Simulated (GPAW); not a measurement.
# Te2Pd: single point with PBE

Crystal: Te2Pd.

```
CELL_PARAMETERS angstrom
4.02800 0.00000 0.00000
-2.01400 3.48835 0.00000
0.00000 0.00000 5.11800
ATOMIC_POSITIONS crystal
Te 0.33333 0.66667 0.25000
Te 0.66667 0.33333 0.75000
Pd 0.00000 0.00000 0.00000
```

- Program: GPAW 26.7.0
- Task: single point
- Functional: PBE
- Potentials or basis: GPAW PAW data sets (gpaw-data 1.2.1)
- Cutoff: 600 eV
- Basis: pw
- k mesh: 8 × 8 × 5
- Occupations: fermi-dirac, width 0.05 eV
- Spin: no spin polarisation

| Quantity | Value |
| --- | --- |
| Pressure | 6.9 GPa |
| Largest force | 0.963 eV/Å |
| Band gap on the k mesh | none (metal or under the smearing width) |

Forces in eV/Å, atoms in the order of the input:
```
Te   0.000  0.000  0.963
Te   0.000  0.000 -0.963
Pd   0.000  0.000  0.000
```

Stress tensor (GPa, compression positive):
```
7.43 0.00 0.00
0.00 7.43 0.00
0.00 0.00 5.89
```

Levels at points of the mesh, in eV from the Fermi level:
```csv
k point,band 11,band 12,band 13,band 14,band 15,band 16,band 17,band 18
"(0.00, 0.00, 0.00)",-2.44,-0.23,-0.23,0.83,0.83,1.74,2.98,5.28
"(0.50, 0.50, 0.00)",-3.45,-3.31,-3.03,-2.53,0.12,2.37,3.72,5.89
```

Run time: 41 s on 1 thread of Arm Neoverse V2, with other jobs on the host, peak memory 0.21 GiB.

Caveat: the density grid can change from cell to cell, which puts small steps into energies and stress. The run has no spin-orbit coupling, so splittings on Te are missing.
